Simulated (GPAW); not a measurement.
Runs of GPAW 26.7.0 on BaTiO3. The structure is tetragonal, space group P4mm (No. 99). The conventional cell has a = 4.000 Å, b = 4.000 Å, c = 4.018 Å, α = 90.00°, β = 90.00°, γ = 90.00°. Ba (site symmetry 4mm) is surrounded by 12 O at 2.79 to 2.88 Å. Around Ti (site symmetry 4mm) lie 6 O at 1.89 to 2.13 Å. O (site symmetry 2mm) is surrounded by 2 Ti at 2.00 Å. Around O (site symmetry 4mm) lie 2 Ti at 1.89 to 2.13 Å. 

| task | level | spin | cell | optimizer | fmax | max steps | target pressure | band path | gap on the mesh (eV) | pressure (GPa) | largest force (eV/Å) |
| --- | --- | --- | --- | --- | --- | --- | --- | --- | --- | --- | --- |
| relaxation of cell and atoms | rSCAN | off | relaxed to 10 GPa | BFGS | 0.05 eV/Å | 40 | 10 GPa | - | (b) | 9.8 | 0.04 |
| band structure | vdW-DF2 | SOC, no magnetisation | as given | - | - | - | - | GXMGZRAZ,XR,MA | (a) | - | 0.19 |
| band structure | vdW-DF-cx | SOC, no magnetisation | as given | - | - | - | - | GXMGZRAZ,XR,MA | 1.78 | - | 0.24 |
| band structure | mBEEF | SOC, no magnetisation | as given | - | - | - | - | GXMGZRAZ,XR,MA | 2.24 | 2.0 | 0.49 |
| relaxation of cell and atoms | TPSS+D3(BJ) | off | relaxed to -2 GPa | LBFGS | 0.02 eV/Å | 100 | -2 GPa | - | 1.91 | -1.8 | 0.01 |
| band structure | TPSS | SOC, no magnetisation | as given | - | - | - | - | GXMGZRAZ,XR,MA | (c) | 1.2 | 0.19 |

Alike in all rows: potentials or basis GPAW PAW data sets (gpaw-data 1.2.1), pw; k mesh 4 × 4 × 4; cutoff (eV) 800; smearing fermi-dirac 0.05 eV.

Estimate the missing entries.

(a) 1.83; (b) 2.27; (c) 1.88.

Caveats: the PAW data sets were made with another functional, which shifts forces and pressure a little; spin-orbit coupling was added after a scalar SCF, so levels and gaps hold it while energy, forces, pressure and moments don't (some runs); this program's spin-orbit splittings come out too wide for heavy elements (some runs); the real-space grid changes only in steps as the cell moves (some runs); spin-orbit coupling is left out, which moves the levels of the heavy elements (some runs).

A k mesh can miss the band edges, and rows without SOC leave out spin-orbit coupling on Ba.

Runs at the PBE level aren't shown here.

Wall times with 5 atoms in the input: vdW-DF-cx band structure, 2.3 min; vdW-DF2 band structure, 2.9 min; TPSS band structure, 6.5 min; mBEEF band structure, 6.7 min; rSCAN cell relaxation, 14 min; TPSS+D3(BJ) cell relaxation, 24 min. They ran on one thread of Arm Neoverse V1 or Arm Neoverse V2. The times give a sense of scale, and aren't a controlled comparison. The hosts were shared, so the times are rough.
